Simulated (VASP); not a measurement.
TiS3:

```
Ti S
1.0
     4.94760    0.00000    0.00000
     0.00000    3.37870    0.00000
    -1.15954    0.00000    8.67071
Ti S
2 6
Direct
  0.71280 0.75000 0.84900
  0.28720 0.25000 0.15100
  0.11170 0.75000 0.32700
  0.88830 0.25000 0.67300
  0.23990 0.75000 0.94860
  0.76010 0.25000 0.05140
  0.53860 0.75000 0.32360
  0.46140 0.25000 0.67640
```

```yaml
Program: VASP 6.6.1
Task: relaxation of cell and atoms
Functional: PBEsol
Potentials_or_basis: VASP PAW PBE potentials, release 64 (Ti_sv, S)
Cutoff: 600 eV
k_mesh: 5 × 6 × 3
Occupations: fermi-dirac, width 0.05 eV
Spin: no spin polarisation
```

At the start: pressure -2.8 GPa; volume 18.12 Å³/atom.

**Question.** How do energy, volume and symmetry change on relaxing?

**Answer.** Over 20 steps the energy falls by 14.6 meV/atom and the volume is 18.14 Å³/atom (+0.1 %); space group P2_1/m (No. 11, to 0.05 Å).

The path:
```tsv
step	energy change (eV)	largest force (eV/Å)	pressure (GPa)	volume (Å³)
1	0.0000	1.2071	-2.78	144.94
2	0.1381	2.1468	6.37	138.42
3	-0.1057	0.2699	0.53	142.17
4	-0.1058	0.2630	0.60	142.12
5	-0.1135	0.0812	0.07	143.17
6	-0.1136	0.0885	-0.05	143.36
7	-0.1145	0.0408	0.01	143.39
8	-0.1145	0.0444	0.03	143.40
9	-0.1149	0.0324	0.13	143.46
10	-0.1149	0.0389	0.15	143.48
11	-0.1152	0.0352	0.05	143.69
12	-0.1153	0.0466	-0.08	143.97
13	-0.1156	0.0426	-0.06	144.07
14	-0.1164	0.0307	-0.06	144.40
15	-0.1170	0.0195	-0.04	145.06
16	-0.1170	0.0220	-0.04	145.14
17	-0.1169	0.0504	0.12	145.06
18	-0.1171	0.0153	0.02	145.10
19	-0.1171	0.0221	-0.03	145.14
20	-0.1171	0.0081	-0.02	145.12
```

Final structure:
```
Ti S
1.0
     4.89889    0.00000    0.01004
     0.00000    3.37127    0.00000
    -1.13054    0.00000    8.78485
Ti S
2 6
Direct
  0.71560 0.75000 0.84835
  0.28440 0.25000 0.15165
  0.11622 0.75000 0.32152
  0.88378 0.25000 0.67848
  0.23836 0.75000 0.94990
  0.76164 0.25000 0.05010
  0.53273 0.75000 0.31934
  0.46727 0.25000 0.68066
```

Caveat: the PAW data sets were made with another functional, which shifts forces and pressure a little; this functional lacks dispersion, which binds the layers, so the pressure and a relaxed spacing across them are unreliable.

The PBEsol cell relaxation behind this (8 atoms in its input) took 19 min (wall time) on one MPI rank of Intel Xeon 6975P-C (Granite Rapids). Launch command: `mpirun -np 1 vasp_std > vasp.out`. The host was shared with other jobs, which can slow a run.
